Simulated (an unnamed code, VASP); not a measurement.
**W in VASP and in the unnamed code**

```xyz
2
Lattice="0.0000 -1.9991 -1.9991 0.0000 1.9991 -1.9991 3.9983 0.0000 0.0000" Properties=species:S:1:pos:R:3 pbc="T T T"
W     1.9991    0.0000   -1.9991
W     0.0000    0.0000    0.0000
```

Alike in both runs: task single point; functional PBEsol; k mesh 16 × 16 × 12; occupations gaussian, width 0.15 eV; no spin polarisation.

|  | VASP | unnamed code |
| --- | --- | --- |
| version | VASP 6.6.1 | unnamed code |
| potentials or method | VASP PAW PBE potentials, release 64 (W_sv) | scalar-relativistic, plane waves, PAW |
| plane-wave cutoff (eV) | 520 | 420 |
| valence electrons in the cell | 28 | 28 |

|  | VASP | unnamed code | unnamed code less VASP |
| --- | --- | --- | --- |
| gap on the k mesh at the Fermi level (eV) | none | none | - |
| pressure (GPa) | 0.7 | 0.0 | -0.67 |

A gap of «none» marks a metal or a gap that the smearing closes. The functional is the same, so the differences come from potentials, cutoffs and numerics. The unnamed code warned: «pseudo_functional_mismatch».

Caveats: the PAW data sets were made with another functional, which shifts forces and pressure a little (VASP); the run breaks the cell's symmetry a little (VASP). The runs have no spin-orbit coupling, so splittings on W are missing.

Time and hardware:

|  | VASP | unnamed code |
| --- | --- | --- |
| wall time | not given | 8.7 s |
| run on | 1 core | 2 threads |
| processor | Intel Xeon 6975P-C (Granite Rapids) | Arm Neoverse N1 |
| launch command | `mpirun -np 1 vasp_std > vasp.out` | `dft run input.yaml --threads 2 --pin off --max-ram 4096MiB --backend cpu --events-out ev --progress --plain --runs-dir out` |

Each time is that of a single run on a shared host, so it is rough. A run may also have computed things that aren't shown. The unnamed code was a development build. These times show the scale of the cost.
